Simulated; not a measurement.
## Straining SrAg5

The calculation used DFT PBEsol, scalar-relativistic, plane waves, PAW. (420 eV cutoff, 6×6×8 k-mesh, Gaussian smearing of 0.10 eV, no spin polarisation)

Starting point, cell and atoms relaxed:

```
Sr Ag
1.0
     5.60125    0.00000    0.00000
    -2.80063    4.85083    0.00000
     0.00000    0.00000    4.59810
Sr Ag
1 5
Direct
  0.00000 0.00000 0.00000
  0.33333 0.66667 0.00000
  0.66667 0.33333 0.00000
  0.50000 0.00000 0.50000
  0.50000 0.50000 0.50000
  0.00000 0.50000 0.50000
```

Deformation: all cell vectors scaled alike, the atoms relaxed, all within the symmetry that the strain leaves. Energies are extrapolated to zero smearing.

| strain (%) | ΔE (meV/atom) | a (Å) | b (Å) | c (Å) |
| --- | --- | --- | --- | --- |
| -4.5 | 112.0 | 5.349 | 5.349 | 4.391 |
| -3.0 | 46.5 | 5.433 | 5.433 | 4.460 |
| -1.5 | 10.8 | 5.517 | 5.517 | 4.529 |
| +0.0 | 0.0 | 5.601 | 5.601 | 4.598 |
| +1.5 | 9.8 | 5.685 | 5.685 | 4.667 |
| +3.0 | 36.4 | 5.769 | 5.769 | 4.736 |
| +4.5 | 76.7 | 5.853 | 5.853 | 4.805 |

Task: What stiffness (1/V) d²E/dε² at zero strain does a cubic fit over all points give?

Result: A cubic fit gives (1/V) d²E/dε² = 718 GPa at zero strain (nine times the bulk modulus at fixed shape).

Cost: 7 runs of about 1.9 core-minutes in all, on Arm Neoverse V2 (shared hosts).